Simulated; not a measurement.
A plane-wave DFT run (scalar-relativistic PAW potentials unless the input names others): input and command.

```yaml
crystal:
  lattice:
    - [2.0431, -2.0431, 0.0]
    - [2.0431, 0.0, -2.0431]
    - [8.37671, 7.96809, 8.1724]
  atoms:
    - { symbol: Ag, position: [0.658335, 0.6666666667, 0.0833166667] }
    - { symbol: Ag, position: [-0.091665, 0.0, 0.91665] }
    - { symbol: Ag, position: [0.308335, 0.3333333333, 0.2499833333] }
    - { symbol: Ag, position: [0.608335, 0.6666666667, 0.5833166667] }
    - { symbol: Ag, position: [-0.041665, 0.0, 0.41665] }
    - { symbol: Ag, position: [0.258335, 0.3333333333, 0.7499833333] }
basis:
  ecutwfc: 420
kpoints:
  mp_grid: { grid: [18, 18, 4] }
hamiltonian:
  xc: pbesol
  hubbard: { sites: [{ species: Ag, l: d, u_eff: -5.0 }] }
scf:
  occupations: { method: gaussian, width: 0.15 }
  max_iter: 50
output:
  forces: true
  eigenvalues: true
  stress: true
```

```bash
dft run input.yaml --threads 2 --pin off --max-ram 5120MiB --backend cpu --events-out ev --progress --plain --runs-dir out
```

Abridged log:
```
Basis set: ecut = 420 eV, 1997 PW (Γ), exchange–correlation on 40×40×192 points (8 copies of the dense FFT grid, shifted against one another)
Bands: 69, of which v1, the nominal top of the filled ones, is band 57 counted from 1 (56 counted from 0)
Symmetry: 2 space group operations
k-points: 652 of 1296
SCF iter   1: F=—  HF=-45140.277900 eV  |F-HF|=—  |Δ(HF+E_count)|=         —  Δρ=1.24e-1  dr2=1.66e1  ethr=3.10e-3  ⟨swp⟩=5.0  Hψ=137477  notcnv=0  defer=659
SCF iter   2: F=—  HF=-45136.367239 eV  |F-HF|=—  |Δ(HF+E_count)|=    3.91e0  Δρ=3.14e-2  dr2=8.95e-1  ethr=3.10e-3  ⟨swp⟩=2.1  Hψ=83904  notcnv=0  defer=3288
SCF iter   3: F=—  HF=-45136.145477 eV  |F-HF|=—  |Δ(HF+E_count)|=   2.22e-1  Δρ=1.57e-2  dr2=1.72e-1  ethr=7.85e-4  ⟨swp⟩=1.2  Hψ=49592  notcnv=0  defer=3287
SCF iter   4: F=—  HF=-45136.124277 eV  |F-HF|=—  |Δ(HF+E_count)|=   2.12e-2  Δρ=3.19e-3  dr2=5.42e-3  ethr=1.51e-4  ⟨swp⟩=2.8  Hψ=81942  notcnv=0  defer=3287
SCF iter   5: F=—  HF=-45136.124668 eV  |F-HF|=—  |Δ(HF+E_count)|=   3.91e-4  Δρ=7.25e-4  dr2=5.54e-4  ethr=4.75e-6  ⟨swp⟩=2.8  Hψ=86986  notcnv=0  defer=3287
SCF iter   6: F=—  HF=-45136.124647 eV  |F-HF|=—  |Δ(HF+E_count)|=   2.15e-5  Δρ=3.81e-4  dr2=2.39e-4  ethr=4.86e-7  ⟨swp⟩=2.0  Hψ=60014  notcnv=0  defer=3287
SCF iter   7: F=—  HF=-45136.124625 eV  |F-HF|=—  |Δ(HF+E_count)|=   2.15e-5  Δρ=8.46e-5  dr2=6.77e-6  ethr=2.10e-7  ⟨swp⟩=2.5  Hψ=67938  notcnv=0  defer=3287
SCF iter   8: F=—  HF=-45136.124625 eV  |F-HF|=—  |Δ(HF+E_count)|=   1.62e-7  Δρ=2.14e-5  dr2=4.23e-7  ethr=5.94e-9  ⟨swp⟩=1.1  Hψ=46545  notcnv=0  defer=3287
SCF iter   9: F=-45136.124625 eV  HF=-45136.124625 eV  |F-HF|=6.03e-9  |Δ(HF+E_count)|=   5.38e-8  Δρ=3.93e-6  dr2=1.20e-8  ethr=8.77e-11  ⟨swp⟩=9.8  Hψ=195066  notcnv=0
SCF 1 converged in 9 iterations: F = -45136.124625 eV  dr2 = 1.20e-8
SCF converged after 9 iterations
Free energy (F): -45136.124625 eV
Harris-Foulkes:  -45136.124625 eV  (|F-HF|=6.03e-9)
Internal energy: -45136.098970 eV  (E = F + TS)
E sigma→0 (E₀):  -45136.111798 eV
Entropy (-TS):   -0.025655 eV (-4.276 meV/atom)
Fermi energy:    17.622604 eV
--- Forces (eV/Å), atoms counted from 1 ---
  atom   1  Ag    -0.07549360     0.14130214     0.09753091
  atom   2  Ag     0.07549360    -0.14130214    -0.09753091
  atom   3  Ag     0.00434781     0.00060724     0.00337123
  atom   4  Ag     0.00018095    -0.00000956    -0.00013675
  atom   5  Ag    -0.00018095     0.00000956     0.00013675
  atom   6  Ag    -0.00434781    -0.00060724    -0.00337123
--- Stress (GPa, compression-positive) ---
       -5.358833      -0.038396      -0.258143
       -0.038396      -4.771136       0.445457
       -0.258143       0.445457      -4.770068
  P = ⅓ Tr σ = -4.9667 GPa (-49.667 kbar)
Occupation matrices written to <dir>
```

Problem. What is wrong with this input?

Solution. The fault is an enormous or negative U (hamiltonian.hubbard: not typed → {"sites": [{"species": "Ag", "l": "d", "u_eff": -5.0}]}, the first being the value of the sound run). Setting it back cures it. The run converged all the same, with an energy at zero smearing 443 meV/atom below the reference's (the Hamiltonian itself differs), pressure -4.97 GPa, largest force 0.188 eV/Å, no gap on the mesh, so convergence alone doesn't show that an input is right. A reference run from the same start on usual settings converged with pressure -2.51 GPa, largest force 0.185 eV/Å, no gap on the mesh.

The run took 2.5 min on 2 threads of Intel(R) Xeon(R) Processor @ 2.70GHz, with other jobs on the host, peak memory 4.8 GiB.